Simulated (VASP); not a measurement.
Set up this calculation in VASP 6.6.1, as the native input.

* Task: single point
* Functional: PBE
* Potentials or basis: VASP PAW PBE potentials, release 64 (Ba_sv, O)
* Cutoff: 520 eV
* k mesh: 9 × 9 × 4
* Occupations: gaussian, width 0.05 eV
* Spin: no spin polarisation
* Dipole correction: no
* Further INCAR settings: ALGO = Normal; EDIFF = 1e-06; NBANDS = 24

The structure of BaO lies in POSCAR:

```
BaO
1.0
    4.3611560494      0.0000000000      0.0000000000
   -2.1805780247      3.7768719287      0.0000000000
    0.0000000000      0.0000000000      6.6055760000
Ba O
2 2
Direct
    0.6666666667      0.3333333333      0.4899690000
    0.3333333333      0.6666666667      0.9899690000
    0.6666666667      0.3333333333      0.8850310000
    0.3333333333      0.6666666667      0.3850310000
```

The cell comes from a database or a generator and needn't be the stable form of this composition.

These files were run (other wordings do the same):

INCAR

```
SYSTEM = BaO
ALGO = Normal
EDIFF = 1E-6
ENCUT = 520
GGA = PE
ISIF = 2
ISMEAR = 0
LASPH = .TRUE.
LCHARG = .FALSE.
LREAL = .FALSE.
LWAVE = .FALSE.
NBANDS = 24
NELM = 100
PREC = Accurate
SIGMA = 0.05
```

KPOINTS

```
k-points
0
G
  9 9 4
  0 0 0
```

Potentials or basis: VASP PAW PBE potentials, release 64 (Ba_sv, O).

Run with:

```bash
$ cat potpaw_PBE.64/Ba_sv/POTCAR potpaw_PBE.64/O/POTCAR > POTCAR
$ mpirun -np 1 vasp_std > vasp.out
```

It gave:

```yaml
Pressure: -0.2 GPa
Largest_force: 0.014 eV/Å
Band_gap_on_the_k_mesh: 2.13 eV, indirect (least direct gap 2.53 eV)
```

Caveat: spin-orbit coupling is left out, which moves the levels of the heavy elements; an odd mesh through Γ misses points on the zone boundary, where band edges often lie.

Wall time 33 s on 1 thread of Intel(R) Xeon(R) 6975P-C (Granite Rapids), with other jobs on the host, peak memory 0.26 GiB.
